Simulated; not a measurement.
# CuPt: optics and the fine band structure, part 2 of 2

What do the bands imply for light and for carriers? Levels are solved on a fine mesh after the ground state. Runs: cell and atoms relaxed (PAW); reference run (PAW and LAPW).

DFT PBEsol. The steps go on from the part before.

### 5 Reference run, fine mesh, LAPW

File input.yaml:

```yaml
crystal:
  lattice:
    - [1.35218843225, 0.78068635535, 4.23250092855]
    - [-1.35218843225, 0.78068635535, 4.23250092855]
    - [0.0, -1.56137271071, 4.23250092855]
  atoms:
    - { symbol: Cu, position: [0.0, 0.0, 0.0] }
    - { symbol: Pt, position: [0.5, 0.5, 0.5] }
kpoints:
  mp_grid: { grid: [16, 16, 16] }
scf:
  occupations: { method: fermi_dirac, width: 0.05 }
hamiltonian:
  xc: pbesol
  pseudopotentials: { kind: all_electron, lapw: { basis_error: 0.001 } }
output:
  forces: true
  stress: true
  eigenvalues: true
  eigenstates:
    nscf_kmesh: { grid: [24, 24, 24] }
    de_dk: true
    e_range: [-14, 14]
  optics:
    e_range: [0, 25]
    de: 0.2
    sigma: 0.15
    bands: { spectra_wanted_up_to: 25 }
    nscf_kmesh: { grid: [24, 24, 24] }
    drude_damping: 0.05
checkpoint:
  write: ck
  write_wavefunctions: false
```

Started as:

```bash
> dft run input.yaml --threads 1 --pin off --max-ram 3072MiB --backend cpu --events-out ev --progress --plain --runs-dir out
```

Log:

```text
LAPW: plane waves up to 8.734 Å⁻¹, error target 1.0e-3 eV per atom; small_component_spin mean_spin; Cu in spheres of 1.286 Å, 19 of its electrons in bands, Dirac shells []; Pt in spheres of 1.344 Å, 42 of its electrons in bands, Dirac shells [] (how accurate: hamiltonian.pseudopotentials.lapw.basis_error, Limitations)
Engine: dft
Pseudopotentials: kind: all_electron
Pseudopotential: Cu, LAPW, valence charge 19, lapw/all_electron/scalar/gaussian/Cu, Koelling and Harmon's equation, gaussian nucleus
Pseudopotential: Pt, LAPW, valence charge 42, lapw/all_electron/scalar/gaussian/Pt, Koelling and Harmon's equation, gaussian nucleus
Functional definition: PBEsol
  exchange = pbesol_x
  correlation = pbesol_c
Crystal: 2 atoms, lattice volume = 26.808 Å³
Basis set: ecut = 290.6307967012858 eV, 299 PW (Γ), FFT grids on a1−a3, a2−a3, a3, exchange–correlation at level 2
Bands: 37, of which v1, the nominal top of the filled ones, is band 31 counted from 1 (30 counted from 0)
Symmetry: 12 space group operations
Space group: R-3m (ITA 166), of the structure as read, at distance tolerance 3.0e-5 Å
k-points: 417 of 4096
Non-local potential: Cu, projectors of the file, none
Non-local potential: Pt, projectors of the file, none
Initial density: superposition of atomic densities (chi_scale 0.1, normalization cell, long waves kept (reshape's long-wave potential 0.00 eV rms))
Initial wavefunctions: plane waves of lowest kinetic energy (no species holds an atomic orbital)
Functional: x = pbesol(κ = 0.804, μ = 0.12345679012345678), c = pbesol(β = 0.046)
iter 1 solved again at ethr=6.62e-4 eV; its pass at ethr=1.00e-1 eV (dr2=4.04e-1 eV) is discarded
SCF iter   1: F=—  HF=-545817.645901 eV  |F-HF|=—  |Δ(HF+E_count)|=         —  Δρ=4.48e-2  dr2=4.04e-1  ethr=6.62e-4  ⟨swp⟩=2.3  Hψ=98701  notcnv=0
preconditioner: auto → Kerker (q_TF=auto, 3.129 Å⁻¹)  [metal: Δε(μ)=0.003 eV  Ē_g=12.538 eV  σ=0.050 eV  W_gap=0.02  n_scr=16 (ndim 8)  ℏωp=32.9 eV  f_vac=0.000  D(μ)=1.57/eV (n_scr^D=16)]
SCF iter   2: F=—  HF=-545819.347554 eV  |F-HF|=—  |Δ(HF+E_count)|=    1.70e0  Δρ=4.35e-2  dr2=1.14e0  ethr=6.62e-4  ⟨swp⟩=3.0  Hψ=50996  notcnv=0
SCF iter   3: F=—  HF=-545816.595174 eV  |F-HF|=—  |Δ(HF+E_count)|=    2.75e0  Δρ=1.72e-2  dr2=1.51e-1  ethr=6.62e-4  ⟨swp⟩=2.4  Hψ=45477  notcnv=0
SCF iter   4: F=—  HF=-545816.414266 eV  |F-HF|=—  |Δ(HF+E_count)|=   1.81e-1  Δρ=1.40e-2  dr2=9.71e-2  ethr=2.48e-4  ⟨swp⟩=2.0  Hψ=46842  notcnv=0
iter 5 solved again at ethr=1.30e-5 eV; its pass at ethr=1.59e-4 eV (dr2=7.95e-3 eV) is discarded
SCF iter   5: F=—  HF=-545816.360441 eV  |F-HF|=—  |Δ(HF+E_count)|=         —  Δρ=5.69e-3  dr2=7.95e-3  ethr=1.30e-5  ⟨swp⟩=2.0  Hψ=75892  notcnv=0
the basis was enlarged: its passes take 308.0 KiB over the memory plan, 1 of 1 planned eigensolver slots
SCF iter   6: F=—  HF=-545816.353988 eV  |F-HF|=—  |Δ(HF+E_count)|=   6.45e-3  Δρ=2.95e-3  dr2=2.76e-3  ethr=1.30e-5  ⟨swp⟩=2.0  Hψ=44783  notcnv=0
SCF iter   7: F=—  HF=-545816.354445 eV  |F-HF|=—  |Δ(HF+E_count)|=   4.57e-4  Δρ=1.29e-3  dr2=6.93e-4  ethr=4.53e-6  ⟨swp⟩=2.0  Hψ=44236  notcnv=0
SCF iter   8: F=—  HF=-545816.353904 eV  |F-HF|=—  |Δ(HF+E_count)|=   5.41e-4  Δρ=5.34e-4  dr2=9.50e-5  ethr=1.14e-6  ⟨swp⟩=2.0  Hψ=44786  notcnv=0
SCF iter   9: F=—  HF=-545816.353837 eV  |F-HF|=—  |Δ(HF+E_count)|=   6.62e-5  Δρ=1.82e-4  dr2=1.37e-5  ethr=1.56e-7  ⟨swp⟩=2.0  Hψ=44787  notcnv=0
SCF iter  10: F=—  HF=-545816.353835 eV  |F-HF|=—  |Δ(HF+E_count)|=   2.78e-6  Δρ=9.93e-5  dr2=5.66e-6  ethr=2.25e-8  ⟨swp⟩=2.0  Hψ=44787  notcnv=0
SCF iter  11: F=—  HF=-545816.353832 eV  |F-HF|=—  |Δ(HF+E_count)|=   2.72e-6  Δρ=2.07e-5  dr2=2.78e-7  ethr=9.28e-9  ⟨swp⟩=2.0  Hψ=44787  notcnv=0
SCF iter  12: F=—  HF=-545816.353832 eV  |F-HF|=—  |Δ(HF+E_count)|=   1.11e-7  Δρ=6.79e-6  dr2=3.56e-8  ethr=4.56e-10  ⟨swp⟩=2.0  Hψ=44787  notcnv=0
SCF iter  13: F=—  HF=-545816.353832 eV  |F-HF|=—  |Δ(HF+E_count)|=   1.11e-8  Δρ=1.48e-6  dr2=9.30e-10  ethr=5.84e-11  ⟨swp⟩=2.0  Hψ=44787  notcnv=0
SCF iter  14: F=—  HF=-545816.353832 eV  |F-HF|=—  |Δ(HF+E_count)|=  9.31e-10  Δρ=8.46e-7  dr2=3.99e-10  ethr=6.77e-12 (applied; sched 1.52e-12)  ⟨swp⟩=2.0  Hψ=44787  notcnv=0
SCF iter  15: F=—  HF=-545816.353832 eV  |F-HF|=—  |Δ(HF+E_count)|=  6.98e-10  Δρ=2.69e-7  dr2=2.89e-11  ethr=6.77e-12 (applied; sched 1.00e-12)  ⟨swp⟩=2.0  Hψ=44787  notcnv=0
SCF iter  16: F=-545816.353832 eV  HF=-545816.353832 eV  |F-HF|=4.66e-10  |Δ(HF+E_count)|=  2.33e-10  Δρ=9.25e-8  dr2=2.15e-12  ethr=6.77e-12 (applied; sched 1.00e-12)  ⟨swp⟩=2.0  Hψ=44787  notcnv=0
SCF 1 converged in 16 iterations: F = -545816.353832 eV  dr2 = 2.15e-12
NSCF: frozen V_eff on 1313 k-points
NSCF: frozen V_eff on 1313 k-points
SCF converged after 16 iterations
Free energy (F): -545816.353832 eV
Harris-Foulkes:  -545816.353832 eV  (|F-HF|=4.66e-10)
Internal energy: -545816.344122 eV  (E = F + TS)
E sigma→0 (E₀):  -545816.348977 eV
Entropy (-TS):   -0.009710 eV (-4.855 meV/atom)
Fermi energy:    23.222269 eV
--- Per-component energies (eV) ---
  E_band       = -3766.258290
  E_kinetic    = 614444.997025
  E_xc         = -11357.567212
  E_electrostatic = -1148903.773936  (all electrons and nuclei)
  E_smearing   = -0.009710  (= −TS)
  E_closure    = 0.000000  (closes the sum)
  E_atoms      = -545804.741599  (free atoms, spherical and without spin; not in F)
  Σ components = -545816.353832   (vs F -545816.353832, Δ=0.00e0)
  Basis errors (estimates in eV, not in F): energy 2.5e-4 per atom: plane waves 2.0e-4 (1.0e-4 summed), levels above the bands 1.6e-137, relativity 3.7e-8, radial functions 4.7e-5, core shells 2.7e-7; eigenvalues (radial functions only) 1.7e-6; not estimated: angular momenta, meshes, grids; target (lapw.basis_error) 1.0e-3; muffin-tin radii Cu 1.286 Å, Pt 1.344 Å
--- Forces (eV/Å), atoms counted from 1 ---
  atom   1  Cu     0.00000000    -0.00000000    -0.00000000
  atom   2  Pt    -0.00000000    -0.00000000     0.00000000
  max |Σ_I F_I| component: 1.31e-31 eV/Å
--- Stress (GPa, compression-positive) ---
       -0.011099      -0.000000       0.000000
       -0.000000      -0.011099      -0.000000
        0.000000      -0.000000       0.009306
  P = ⅓ Tr σ = -0.0043 GPa (-0.043 kbar)
--- Band table (eV; the first three rows and the last of 417) ---
  k-point 0: bands = ["-279.7730", "-279.7730", "-279.7111", "-279.6954", "-279.6954", "-88.5680", "-75.1736", "-46.1373", "-46.0658", "-46.0658", "-43.7417", "-43.7348", "-43.6628", "-43.6628", "-43.6500", "-43.6471", "-43.6471", "-29.2415", "-29.1898", "-29.1898", "13.3747", "16.8795", "19.5044", "19.5044", "20.4313", "20.4313", "20.6058", "21.5036", "21.5036", "22.9375", "22.9375", "23.0289", "29.2018", "38.5858", "41.7825", "42.0008", "42.0008"]
  k-point 1: bands = ["-279.7730", "-279.7730", "-279.7111", "-279.6954", "-279.6954", "-88.5678", "-75.1724", "-46.1371", "-46.0674", "-46.0662", "-43.7416", "-43.7349", "-43.6628", "-43.6628", "-43.6499", "-43.6472", "-43.6472", "-29.2392", "-29.2084", "-29.1944", "13.5203", "16.9825", "19.4240", "19.6061", "20.3614", "20.4590", "20.6308", "21.4558", "21.5188", "22.0159", "22.8951", "24.0731", "29.2357", "38.7943", "41.0520", "41.7526", "41.8092"]
  k-point 2: bands = ["-279.7730", "-279.7730", "-279.7111", "-279.6954", "-279.6954", "-88.5674", "-75.1689", "-46.1365", "-46.0720", "-46.0674", "-43.7413", "-43.7354", "-43.6628", "-43.6627", "-43.6498", "-43.6475", "-43.6472", "-29.2611", "-29.2326", "-29.2072", "13.9437", "17.2732", "19.2167", "19.8926", "20.1205", "20.5430", "20.6999", "21.1889", "21.4180", "21.5724", "22.7744", "25.1916", "29.3736", "38.5491", "39.8708", "41.3122", "41.5490"]
  k-point 416: bands = ["-279.7730", "-279.7730", "-279.7111", "-279.6954", "-279.6954", "-88.5680", "-75.1736", "-46.1368", "-46.0658", "-46.0658", "-43.7417", "-43.7348", "-43.6628", "-43.6628", "-43.6500", "-43.6471", "-43.6471", "-29.2444", "-29.1900", "-29.1900", "14.7029", "16.7032", "19.3490", "19.7610", "19.7610", "20.4403", "20.8220", "20.8220", "21.3396", "21.3396", "22.2203", "22.2203", "35.7258", "39.0435", "39.0979", "44.2192", "44.2192"]
--- Fermi surface from the table of eigenstates, both spin states counted (twice the sheets' area in a run without spin) ---
  How far the three rows differ hints at the mesh's error and does not bound it.
  reading                E - E_F (eV)   area (Å⁻²)  resistivity times mean free path along x, y, z (Ω·m²), under one mean free path over the surface
  by tetrahedra                0.0632       36.809  6.7963e-16  6.7963e-16  1.4941e-15
  by the states' slopes        0.0595       36.794  6.8974e-16  6.8974e-16  1.4066e-15
  on every second point        0.0687       34.165  7.3469e-16  7.3469e-16  1.5864e-15
```

Wall time 23 min (1 thread of Arm Neoverse V1, shared host); peak memory 2 GiB.

Dielectric function (mesh 24×24×24, lines of 0.15 eV; the Drude term is formed anew from the plasma energy of the Fermi-surface sheets, so it departs from the program's file; smoothed further over energy, so single values depart from the program's file; independent particles, no excitons); n, R and the loss function are for light polarised along x:

```
E (eV)  Re εxx  Im εxx  Re εzz  Im εzz     n      R   loss
   1.0  -53.37   36.54  -22.88   60.26  2.38  0.865  0.009
   2.0  -12.65   17.14  -11.36   20.31  2.08  0.686  0.038
   3.0   -6.42   10.82   -5.71   10.76  1.76  0.589  0.068
   4.0   -3.42    7.28   -2.78    6.74  1.52  0.497  0.113
   5.0   -1.27    4.95   -0.55    5.14  1.39  0.376  0.190
   6.0    0.75    4.99    0.64    4.91  1.70  0.280  0.196
   7.0    0.31    5.45    0.39    4.59  1.70  0.311  0.183
   8.0   -0.31    4.99    0.38    4.00  1.53  0.324  0.200
   9.0   -0.59    3.72    0.71    3.44  1.26  0.308  0.262
  10.0   -0.06    3.11    0.86    3.55  1.23  0.249  0.322
  11.0    0.24    2.71    0.71    3.28  1.22  0.209  0.366
  12.0    0.63    2.71    0.68    3.39  1.31  0.183  0.350
  13.0    0.47    2.96    0.26    3.01  1.32  0.206  0.329
  14.0    0.07    2.75    0.17    2.71  1.19  0.225  0.363
  15.0   -0.04    2.27    0.16    2.29  1.06  0.215  0.441
  16.0    0.11    1.72    0.28    2.02  0.96  0.174  0.579
  17.0    0.60    1.60    0.50    1.83  1.07  0.116  0.549
  18.0    0.82    1.72    0.64    1.84  1.17  0.109  0.473
  19.0    1.15    2.29    0.79    1.94  1.36  0.133  0.348
  20.0    0.35    2.32    0.42    2.11  1.16  0.180  0.422
  21.0    0.11    2.18    0.57    1.81  1.07  0.196  0.457
  22.0   -0.32    1.99    0.35    2.20  0.92  0.242  0.490
  23.0   -0.25    1.38   -0.15    1.81  0.76  0.226  0.703
  24.0   -0.08    1.23   -0.05    1.41  0.76  0.191  0.808
  25.0   -0.06    1.21    0.03    1.32  0.76  0.187  0.826
```

Sheets of the Fermi surface:

```
spin  band  filled share of the zone  states (1/eV/cell)  mean speed (10⁶ m/s)  area (1/Å²)
both    30                     0.970               0.151                  0.83         3.81
both    31                     0.453               0.370                  0.85         9.57
both    32                     0.077               0.243                  0.70         5.20
```

### 6 Side by side

| run | mesh | states at the Fermi level (1/eV/atom) | plasma energy x, y, z (eV) | mean speed (10⁶ m/s) |
| --- | --- | --- | --- | --- |
| reference run, PAW | 24×24×24 | 0.38 | 7.87, 7.87, 5.12 | 0.80 |
| reference run, LAPW | 24×24×24 | 0.38 | 7.87, 7.87, 5.13 | 0.80 |

### 7 Outcome

The summary covers parts 1 to 2.

| quantity | value |
| --- | --- |
| states at the Fermi level (PAW) | 0.38 per eV and atom |
| bare Sommerfeld coefficient | 0.90 mJ/(K² mol of atoms) |
| plasma energy (x, y, z) | 7.9, 7.9, 5.1 eV |

It is a metal with 3 bands crossing the Fermi level, 0.38 states per eV and atom there and a mean speed of 0.80 × 10⁶ m/s. These are bare band values on this mesh, without coupling to phonons. The spectra hold no excitons and no local fields. Cautions: frozen-core PAW files fitted under PBE, their cores solved anew for the functional of the run; no spin-orbit coupling on heavy atoms; filled d bands lie too high at this level, so their transitions start too early; these sums move with the mesh, by several per cent and more for small sheets.
